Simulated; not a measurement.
# Relaxing LaIrSi3

**What was measured.** A cell as deposited of tetragonal LaIrSi3 (space group I4mm), temperature not stated, from the Crystallography Open Database (1984), has a, c = 4.278, 9.830 Å and 17.99 Å³/atom.

Method: r²SCAN, scalar-relativistic; no spin polarisation; PAW, 500 eV, Γ-centred 10×10×10 mesh, 0.05 eV Gaussian smearing. The datasets are the program's generated set soft_2.

The chain of runs began from a cell as deposited in COD, expanded in volume.

The first cell, 1 % over the database's volume:

```cif
data_structure
_symmetry_space_group_name_H-M 'P 1'
_symmetry_Int_Tables_number 1
_cell_length_a 5.7905
_cell_length_b 5.7905
_cell_length_c 5.7905
_cell_angle_alpha 136.491
_cell_angle_beta 136.491
_cell_angle_gamma 63.222
_cell_volume 90.85
loop_
_atom_site_label
_atom_site_type_symbol
_atom_site_fract_x
_atom_site_fract_y
_atom_site_fract_z
_atom_site_occupancy
La1 La 0.00000 0.00000 0.00000 1
Si1 Si 0.76150 0.26150 0.50000 1
Si2 Si 0.26150 0.76150 0.50000 1
Si3 Si 0.41120 0.41120 0.00000 1
Ir1 Ir 0.65530 0.65530 0.00000 1
```

The runs in order:

| run | level | k-mesh | kind | V (Å³/atom) | P (GPa) | E − E(final) (meV/atom) | gap on the mesh (eV) |
| --- | --- | --- | --- | --- | --- | --- | --- |
| 1 | PBE, 420 eV | 6×6×6 | cell and atoms relaxed | 18.28 | 0.0 | – | metal |
| 2 | r²SCAN | 10×10×10 | shape and atoms relaxed, volume fixed | 18.28 | -1.0 | 0.4 | metal |
| 3 | r²SCAN | 10×10×10 | shape and atoms relaxed, volume fixed | 18.16 | -0.2 | 0.0 | metal |
| 4 | r²SCAN | 10×10×10 | shape and atoms relaxed, volume fixed | 18.14 | 0.0 | 0.0 | metal |

The final structure (symmetry read at 0.01 Å). Symmetry: I4mm, No. 107, tetragonal system. The conventional cell has a = 4.288 Å, b = 4.288 Å, c = 9.867 Å, α = 90.00°, β = 90.00°, γ = 90.00°. Around La (site symmetry 4mm) lie 12 Si at 3.15 to 3.37 Å and 5 Ir at 3.40 Å. Si (site symmetry 2mm) is surrounded by 2 Ir at 2.39 Å and 2 Si at 2.61 Å. Si (site symmetry 4mm) is surrounded by 1 Ir at 2.39 Å and 4 Si at 2.61 Å. Around Ir (site symmetry 4mm) lie 5 Si at 2.39 Å. (Shells end 15 % past the nearest neighbour.)

- At the final geometry the gap, band path included, is zero (metallic).
- The equation of state gives B0 = 128 GPa and B0′ = 4.2.
- Against the elements' standard states, run alike and uncorrected, the formation energy is -0.89 eV/atom.
- The runs in the table took roughly 11 core-minutes.

**Against experiment.** r²SCAN gives 4.288, 9.867 Å and 18.14 Å³/atom, +0.8 % in volume (+0.3 % in length) from the database's cell. The static lattice lacks zero-point motion and thermal expansion, roughly 0.5 to 1.3 % in volume at 300 K (room temperature assumed) by Grüneisen's rule, γ·3k_BT/(B0·V0) with γ of 1 to 2.5, so this level's own overestimate is larger than the figure, nearer 1.4 to 2.2 %.

No spin–orbit coupling, a notable omission for heavy elements.
